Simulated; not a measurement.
A plane-wave DFT run (scalar-relativistic PAW potentials unless the input names others): input and command.

```yaml
crystal:
  lattice:
    - [4.3212908978, 0.0, 0.0]
    - [-2.1606454489, 3.7423476946, 0.0]
    - [0.0, 0.0, 28.0887182973]
  atoms:
    - { symbol: Sb, position: [0.0, 0.0, 0.3026125973] }
    - { symbol: Ga, position: [0.3333333333, 0.6666666667, 0.3340159459] }
    - { symbol: Sb, position: [0.3333333333, 0.6666666667, 0.4282259915] }
    - { symbol: Ga, position: [0.6666666667, 0.3333333333, 0.4583965713] }
    - { symbol: Sb, position: [0.6666666667, 0.3333333333, 0.5557747627] }
    - { symbol: Ga, position: [0.0, 0.0, 0.5849911529] }
    - { symbol: C, position: [0.0, 0.0, 0.656139401] }
    - { symbol: O, position: [0.0, 0.0, 0.6971487348] }
basis:
  ecutwfc: 420
kpoints:
  mp_grid: { grid: [9, 9, 1] }
hamiltonian:
  xc: pbesol
scf:
  occupations: { method: gaussian, width: 0.1 }
  max_iter: 75
output:
  forces: true
  eigenvalues: true
efield:
  axis: 3
  dipole_correction: true
  ramp_width: 0.04
accuracy: [1, 2]
```

```bash
dft run input.yaml --threads 2 --pin off --max-ram 5120MiB --backend cpu --events-out ev --progress --plain --runs-dir out
```

**Question.** What will the program do with this input?

**Answer.** The program refuses it, because of a value of the wrong type (accuracy: not typed → [1, 2]). Without that key it is accepted.

Abridged log:
```
Error: YAML parse error: error: line 31 column 11: expected string scalar
  --> <input>:31:11
   |
29 |   dipole_correction: true
30 |   ramp_width: 0.04
31 | accuracy: [1, 2]
   |           ^ expected string scalar
```